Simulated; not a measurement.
**Point defect: Co on a Sn site in ZnSnO3**

All numbers below come from DFT PBE, scalar-relativistic, plane waves, PAW. Run with 420 eV cutoff, 2×2×2 k-mesh, shifted by half a step, Gaussian smearing of 0.01 eV, collinear spin.

Host crystal, relaxed:

```
Zn Sn O
1.0
     2.67114    1.54219    4.73664
    -2.67114    1.54219    4.73664
     0.00000   -3.08437    4.73664
Zn Sn O
2 2 6
Direct
  0.28340 0.28340 0.28340
  0.78340 0.78340 0.78340
  0.00186 0.00186 0.00186
  0.50186 0.50186 0.50186
  0.89330 0.21338 0.60666
  0.60666 0.89330 0.21338
  0.21338 0.60666 0.89330
  0.10666 0.71338 0.39330
  0.71338 0.39330 0.10666
  0.39330 0.10666 0.71338
```

Supercell of 40 atoms, rows in host cell vectors: -1 1 1; 1 -1 1; 1 1 -1. Atoms relax at the host's cell, keeping the symmetry that the supercell leaves at the site. The cell is small, so energies carry finite-size errors of tenths of an eV. The host's Kohn–Sham gap is 1.10 eV. Atoms are taken from and returned to the elements' standard states. Charged cells are corrected for image charges with the computed static dielectric tensor (mean 18.6) and aligned with the host's potential at far atoms (alignment terms reach 0.38 eV; the program doubts the alignment in some charges, where it is up to 0.38 eV). No band-filling term is added, and the Fermi level counts from the host's valence band top.

Defect: Co on a Sn site at (0.002, 0.002, 0.002) of the host cell.

What is the formation energy of the neutral defect?

3.51 eV.

Does the neutral defect carry a moment, and how do its surroundings relax?

It changes the cell's moment by 1.00 μB. The nearest neighbours before are 3 O at 2.07 Å, 3 O at 2.13 Å; after relaxation the atoms near the site are 3 O at 1.94 Å, 3 O at 2.00 Å, 1 Zn at 2.93 Å; the largest move is 0.17 Å.

Charges +1, 0, -1 were computed. Which is stable where in the gap?

Among the charges computed the stable one is +1 at the valence band top, changing to 0 at 0.31 eV. Without the alignment that the program doubts, the level (+1/0) would lie at -0.07 eV, outside the gap, so these runs don't decide whether the defect changes charge there. Levels between neighbouring charges: (+1/0) 0.31 eV, (0/-1) 1.24 eV.

Time and hardware: 8 of the runs behind this (inputs of 2 to 40 atoms) took 6.6 s to 5.4 min of wall time each (median 42 s), on 1 to 4 threads of Arm Neoverse V2 (where recorded). Of these: PBE single point, 13 s on 4 threads; PBE relaxation (3 runs), 4.1 to 5.4 min each on 4 threads. Launch command of the longest: `dft run input.yaml --threads 4 --pin off --max-ram 10240MiB --backend cpu --events-out ev --progress --plain --runs-dir out`. Each time covers all that its run computed. Some machines were shared, and the program was a development build.
